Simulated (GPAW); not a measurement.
# SiO2 (P4_2/mnm) in GPAW: convergence with convergence criteria

Aim: find how far convergence criteria must go before the results for SiO2 settle, at PBE. This setting moves, with any that are tied to it; all else stays.

Everything below comes from runs of GPAW 26.7.0. Logs are shortened: lines on timing, memory, paths and dates and some standing lists are left out, and cuts for length are marked. The log counts tension as positive stress, the text compression.

### 1 The structure

It takes space group P4_2/mnm (No. 136, tetragonal). The conventional cell has a = 4.233 Å, b = 4.233 Å, c = 2.693 Å, α = 90.00°, β = 90.00°, γ = 90.00°. Around Si (site symmetry mmm) lie 6 O at 1.78 to 1.84 Å. O (site symmetry m2m) is surrounded by 3 Si at 1.78 to 1.84 Å.

The cell comes from a database or a generator and needn't be the stable form of this composition.

### 2 With convergence criteria density=0.001 energy=0.01 eigenstates=0.0001

File run.py:

```python
from ase import Atoms
from ase.dft.bandgap import bandgap
from ase.io import write
from ase.units import GPa
from gpaw import GPAW, PW

atoms = Atoms(['Si', 'Si', 'O', 'O', 'O', 'O'],
              cell=[[4.233169, 0.0, 0.0],
                    [0.0, 4.233169, 0.0],
                    [0.0, 0.0, 2.693495]],
              scaled_positions=[[0.0, 0.0, 0.0],
                                [0.5, 0.5, 0.5],
                                [0.806839, 0.193161, 0.5],
                                [0.306839, 0.306839, 0.0],
                                [0.193161, 0.806839, 0.5],
                                [0.693161, 0.693161, 0.0]],
              pbc=True)

calc = GPAW(mode=PW(800),
            xc='PBE',
            kpts={'size': (4, 4, 6), 'gamma': True},
            occupations={'name': 'fermi-dirac', 'width': 0.05},
            nbands=30,
            convergence={'density': 0.001, 'energy': 0.01, 'eigenstates': 0.0001},
            maxiter=100,
            txt='gpaw.txt')
atoms.calc = calc
energy = atoms.get_potential_energy()
forces = atoms.get_forces()
stress = atoms.get_stress()
calc.write('gs.gpw')
write('result.traj', atoms)
print(f'Energy: {energy:.6f} eV')
print('Forces (eV/A):')
print(forces.round(4))
print('Stress (GPa):', (stress / GPa).round(3))
print('Fermi level:', round(calc.get_fermi_level(), 4), 'eV')
print(f'Gap: {bandgap(calc)[0]:.4f} eV, direct: {bandgap(calc, direct=True)[0]:.4f} eV')
```

Potentials or basis: GPAW PAW data sets (gpaw-data 1.2.1), pw.

On the command line:

```
$ OMP_NUM_THREADS=1 python run.py
```

gpaw.txt:

```text
__  _  _
 | _ |_)|_||  |
 |__||  | ||/\| - 26.7.0

Input parameters:
  mode=PW(ecut=800.0),
  convergence={'density': 0.001, 'energy': 0.01, 'eigenstates': 0.0001},
  kpts=MonkhorstPack(size=(4, 4, 6), gamma=True),
  maxiter=100,
  nbands=30,
  occupations=Occupations(name='fermi-dirac', width=0.05),
  xc=XC(name='PBE')

Diagonalizing LCAO Hamiltonian
Converting LCAO to pw mode
    .---------.
   /|         |
  / |O        |
 *  .--Si-----.
 | /      O  /
 |/  O      /
 Si--------*

Atoms  # Å, Bohr magnetons
|   | symbol |        x |        y |        z |    initial magnetic moments |
|---|--------|----------|----------|----------|-----------------------------|
| 0 |     Si | 0.000000 | 0.000000 | 0.000000 | ( 0.0000,  0.0000,  0.0000) |
| 1 |     Si | 2.116585 | 2.116585 | 1.346747 | ( 0.0000,  0.0000,  0.0000) |
| 2 |      O | 3.415486 | 0.817683 | 1.346747 | ( 0.0000,  0.0000,  0.0000) |
| 3 |      O | 1.298901 | 1.298901 | 0.000000 | ( 0.0000,  0.0000,  0.0000) |
| 4 |      O | 0.817683 | 3.415486 | 1.346747 | ( 0.0000,  0.0000,  0.0000) |
| 5 |      O | 2.934268 | 2.934268 | 0.000000 | ( 0.0000,  0.0000,  0.0000) |

Unit cell  # Å
| periodic |        x |        y |        z |  lengths |    angles |
|----------|----------|----------|----------|----------|-----------|
|      yes | 4.233169 | 0.000000 | 0.000000 | 4.233169 | 90.000000 |
|      yes | 0.000000 | 4.233169 | 0.000000 | 4.233169 | 90.000000 |
|      yes | 0.000000 | 0.000000 | 2.693495 | 2.693495 | 90.000000 |

Number of symmetries: 8
Symmetry operations  # r_c * U_cc + t_c -> r_c
|   | kind |            matrix            |
|---|------|------------------------------|
| 0 |  E   |  1, 0, 0,  0, 1, 0,  0, 0, 1 |
| 1 |  σ   |  1, 0, 0,  0, 1, 0,  0, 0,-1 |
| 2 |  σ   |  0, 1, 0,  1, 0, 0,  0, 0, 1 |
| 3 |  C2  |  0, 1, 0,  1, 0, 0,  0, 0,-1 |
| 4 |  σ   |  0,-1, 0, -1, 0, 0,  0, 0, 1 |
| 5 |  C2  |  0,-1, 0, -1, 0, 0,  0, 0,-1 |
| 6 |  C2  | -1, 0, 0,  0,-1, 0,  0, 0, 1 |
| 7 |  i   | -1, 0, 0,  0,-1, 0,  0, 0,-1 |

BZ-sampling:
  Number of BZ points: 96
  Number of IBZ points: 28

  Monkhorst-Pack size: [4, 4, 6]
  Monkhorst-Pack shift: [0.125, 0.125, 0.08333333333333333]

K-points  # in reciprocal-cell coordinates
|     |                                coordinates |     weight |
|-----|--------------------------------------------|------------|
|   0 | (  0.00000000,   0.00000000,   0.00000000) | 0.01041667 |
|   1 | (  0.00000000,   0.00000000,   0.16666667) | 0.02083333 |
|   2 | (  0.00000000,   0.00000000,   0.33333333) | 0.02083333 |
|   3 | (  0.00000000,   0.00000000,   0.50000000) | 0.01041667 |
|   4 | (  0.25000000,  -0.25000000,   0.00000000) | 0.02083333 |
|   5 | (  0.25000000,  -0.25000000,   0.16666667) | 0.04166667 |
|   6 | (  0.25000000,  -0.25000000,   0.33333333) | 0.04166667 |
|   7 | (  0.25000000,  -0.25000000,   0.50000000) | 0.02083333 |
|   8 | (  0.25000000,   0.00000000,   0.00000000) | 0.04166667 |
|   9 | (  0.25000000,   0.00000000,   0.16666667) | 0.08333333 |
| ... |                                            |            |
|  27 | (  0.50000000,   0.50000000,   0.50000000) | 0.01041667 |

Plane wave coefficients: 2512
Cutoff: 800.0 eV

Spin-components: 1 (collinear spins)
Bands:           30
Projectors:      30
Spin-degeneracy: 2
Datatype:        complex128

Parallelization:
  kpt:    1
  domain: 1
  band:   1

Density:
  Valence electrons: 32.0
  Components: 1
  Grid points: [28 28 18]
  Charge: 0.0  # |e|

Potential:
  Grid points: [28 28 18]

species:
  Si:
    name:    Silicon
    Z:       14.0
    valence: 4
    core:    10
    charge:  0.0  # [|e|]
    compensation charges:
      type: gauss
      rc: 0.33  # [Å]
      lmax: 2
    cutoffs:
      filter: 1.86  # [Å]
      core: 2.06  # [Å]
    projectors
    | kind |    occ | energy [eV] | rcut [Å] |
    |------|--------|-------------|----------|
    |   3s |  2.000 |     -10.812 |    1.058 |
    |   3p |  2.000 |      -4.081 |    1.058 |
    |    s |        |      16.399 |    1.058 |
    |    p |        |      23.130 |    1.058 |
    |    d |        |       0.000 |    1.058 |

    Using partial waves for Si as LCAO basis

  O:
    name:    Oxygen
    Z:       8.0
    valence: 6
    core:    2
    charge:  0.0  # [|e|]
    compensation charges:
      type: gauss
      rc: 0.21  # [Å]
      lmax: 2
    cutoffs:
      filter: 1.17  # [Å]
      core: 0.83  # [Å]
    projectors
    | kind |    occ | energy [eV] | rcut [Å] |
    |------|--------|-------------|----------|
    |   2s |  2.000 |     -23.961 |    0.688 |
    |   2p |  4.000 |      -9.029 |    0.598 |
    |    s |        |       3.251 |    0.688 |
    |    p |        |      18.182 |    0.598 |
    |    d |        |       0.000 |    0.619 |

    Using partial waves for O as LCAO basis

Reference energy: -23936.097705  # eV

eigensolver:
  PPCG
  Converge bands: occupied
  niter=2

density mixing:
  MSR1-Mixer
  Pratt-step length: 0.05
  Maximum mixing coefficient: 0.75
  Old densities: 10
  SVD Regularization: 0.005
  Good broyden scale: 1.0
  Trust region scale: 1.0
  Backstep threshold: 4.0
  History deletion threshold: 6.0
  Fourier metric: weight=20.0, sigma=0.015

occupation numbers:
  Fermi-Dirac:
    width: 0.0500  # eV

poisson solver:
  ecut: 6400.0  # eV

xc functional:
  name: PBE with 2 nearest neighbor stencil

convergence criteria:
- Maximum integral of absolute [dens]ity change: 0.001 electrons / valence electron
- Maximum [total energy] change in last 3 cyles: 0.01 eV / valence electron
- Maximum integral of absolute [eigenst]ate change: 0.0001 eV^2 / valence electron
maximum number of iterations: 100

SCF iterations
|iter     | |      energy | eigst |  dens |
|---------|-|-------------|-------|-------|
|iter:   1| |  -50.939512 | +0.19 |       |
|iter:   2| |  -49.891558 | -2.03 | -0.75 |
|iter:   3| |  -46.749517 | -1.02 | -0.80 |
|iter:   4| |  -46.819021 | -3.16 | -1.41 |
|iter:   5| |  -46.846850c| -3.60 | -1.73 |
|iter:   6| |  -46.846917c| -4.39c| -3.03c|

Converged in 6 steps
Energy contributions relative to reference atoms: (reference = -23936.097705)

Energy contributions:
  Kinetic:          42.569241
  Coulomb:         -37.017805
  Zero:              0.811445
  External:          0.000000
  Xc:              -53.209798
  Entropy:          -0.000000
  Spinorbit:         0.000000
  ----------------------------
  Free energy:     -46.846917
  Extrapolated:    -46.846917

dipole moment: (-9.030287, -9.030287, -20.804679)  # |e|*Ang

Fermi level: 9.131
Eigenvalues  # (at kpt = [0.000, 0.000, 0.000])
| band index |      eig [eV] | occ [0-2] |
|------------|---------------|-----------|
|          0 |       -13.986 |     2.000 |
|        ... |               |           |
|          8 |         2.991 |     2.000 |
|          9 |         3.259 |     2.000 |
|         10 |         5.180 |     2.000 |
|         11 |         5.181 |     2.000 |
|         12 |         5.729 |     2.000 |
|         13 |         7.376 |     2.000 |
[... 8 lines left out ...]
|         22 |        21.971 |     0.000 |
|         23 |        21.971 |     0.000 |
|        ... |               |           |
|         29 |        26.092 |     0.000 |

Gap: 5.068 eV
Transition (v -> c):
  (s=0, k=0, n=15, [0.00, 0.00, 0.00]) -> (s=0, k=0, n=16, [0.00, 0.00, 0.00])
No difference between direct/indirect transitions

Forces  # eV/Ang
|        x |        y |       z |
|----------|----------|---------|
|  0.00000 |  0.00000 | 0.00000 |  # Si   0
|  0.00000 |  0.00000 | 0.00000 |  # Si   1
| -0.06380 |  0.06380 | 0.00000 |  # O    2
| -0.06186 | -0.06186 | 0.00000 |  # O    3
|  0.06380 | -0.06380 | 0.00000 |  # O    4
|  0.06186 |  0.06186 | 0.00000 |  # O    5

Stress tensor  # eV/Ang^3
|         x |         y |         z |
|-----------|-----------|-----------|
| -0.019441 | -0.000016 |  0.000000 |
| -0.000016 | -0.019441 |  0.000000 |
|  0.000000 |  0.000000 | -0.025968 |

# Writing to gs.gpw (mode='')
```

stdout:

```text
Energy: -46.846917 eV
Forces (eV/A):
[[ 0.      0.      0.    ]
 [ 0.      0.      0.    ]
 [-0.0638  0.0638  0.    ]
 [-0.0619 -0.0619  0.    ]
 [ 0.0638 -0.0638  0.    ]
 [ 0.0619  0.0619  0.    ]]
Stress (GPa): [-3.115e+00 -3.115e+00 -4.160e+00  0.000e+00  0.000e+00 -3.000e-03]
Fermi level: 9.1312 eV
Gap: 5.0681 eV, direct: 5.0681 eV
```

It took 22 s on 1 thread of Arm Neoverse V2, shared host; peak memory 0.19 GiB.

Results:

- Free energy: -46.8469 eV
- Pressure: 3.5 GPa
- Largest force: 0.090 eV/Å
- Band gap on the k mesh: 5.07 eV, direct

### 3 With convergence criteria default

run.py, as its differences from that of step 2:

```diff
@@ -23,3 +23,2 @@
             nbands=30,
-            convergence={'density': 0.001, 'energy': 0.01, 'eigenstates': 0.0001},
             maxiter=100,
```

Potentials or basis: GPAW PAW data sets (gpaw-data 1.2.1), pw.

On the command line:

```
$ OMP_NUM_THREADS=1 python run.py
```

Wall time 30 s (1 thread of Arm Neoverse V2, shared host); peak memory 0.19 GiB.

The run converged. Its results:

- Free energy: -46.8469 eV
- Pressure: 3.6 GPa
- Largest force: 0.093 eV/Å
- Band gap on the k mesh: 5.07 eV, direct

### 4 With convergence criteria density=1e-05 energy=1e-05

run.py, as its differences from that of step 3:

```diff
@@ -23,2 +23,3 @@
             nbands=30,
+            convergence={'density': 1e-05, 'energy': 1e-05},
             maxiter=100,
```

On the command line:

```
$ OMP_NUM_THREADS=1 python run.py
```

Wall time 34 s (1 thread of Arm Neoverse V2, shared host); peak memory 0.2 GiB.

The run converged. Its results:

| Property | Result |
| --- | --- |
| Free energy | -46.8469 eV |
| Pressure | 3.6 GPa |
| Largest force | 0.092 eV/Å |
| Band gap on the k mesh | 5.07 eV, direct |

### 5 With convergence criteria density=1e-05 forces=0.0001

run.py, as its differences from that of step 4:

```diff
@@ -23,3 +23,3 @@
             nbands=30,
-            convergence={'density': 1e-05, 'energy': 1e-05},
+            convergence={'density': 1e-05, 'forces': 0.0001},
             maxiter=100,
```

On the command line:

```
$ OMP_NUM_THREADS=1 python run.py
```

Wall time 38 s (1 thread of Arm Neoverse V2, shared host); peak memory 0.2 GiB.

The run converged. Its results:

| Item | Value |
| --- | --- |
| Free energy | -46.8469 eV |
| Pressure | 3.6 GPa |
| Largest force | 0.092 eV/Å |
| Band gap on the k mesh | 5.07 eV, direct |

### 6 With convergence criteria density=1e-06 energy=1e-06 eigenstates=1e-10

run.py, as its differences from that of step 5:

```diff
@@ -23,3 +23,3 @@
             nbands=30,
-            convergence={'density': 1e-05, 'forces': 0.0001},
+            convergence={'density': 1e-06, 'energy': 1e-06, 'eigenstates': 1e-10},
             maxiter=100,
```

Potentials or basis: GPAW PAW data sets (gpaw-data 1.2.1), pw.

On the command line:

```
$ OMP_NUM_THREADS=1 python run.py
```

Wall time 42 s (1 thread of Arm Neoverse V2, shared host); peak memory 0.2 GiB.

It converged, with:

```
Free energy            : -46.8469 eV
Pressure               : 3.6 GPa
Largest force          : 0.092 eV/Å
Band gap on the k mesh : 5.07 eV, direct
```

### 7 The series at a glance

```csv
convergence criteria,"energy less the tightest run, at zero smearing (meV/atom)",pressure (GPa),largest force (eV/Å),SCF cycles,CPU time (s),peak memory (GiB)
density=0.001 energy=0.01 eigenstates=0.0001,0.00,3.46,0.090,6,22,0.19
default,0.00,3.59,0.093,8,30,0.19
density=1e-05 energy=1e-05,0.00,3.59,0.092,10,34,0.2
density=1e-05 forces=0.0001,0.00,3.59,0.092,12,38,0.2
density=1e-06 energy=1e-06 eigenstates=1e-10,0.00,3.59,0.092,12,42,0.2
```

Against the tightest run, the energy stays within 1 meV/atom from density=0.001 energy=0.01 eigenstates=0.0001 on; the pressure stays within 0.1 GPa from default on; the largest force stays within 0.005 eV/Å from density=0.001 energy=0.01 eigenstates=0.0001 on. The tightest run that finished is the yardstick and may itself not be fully converged.
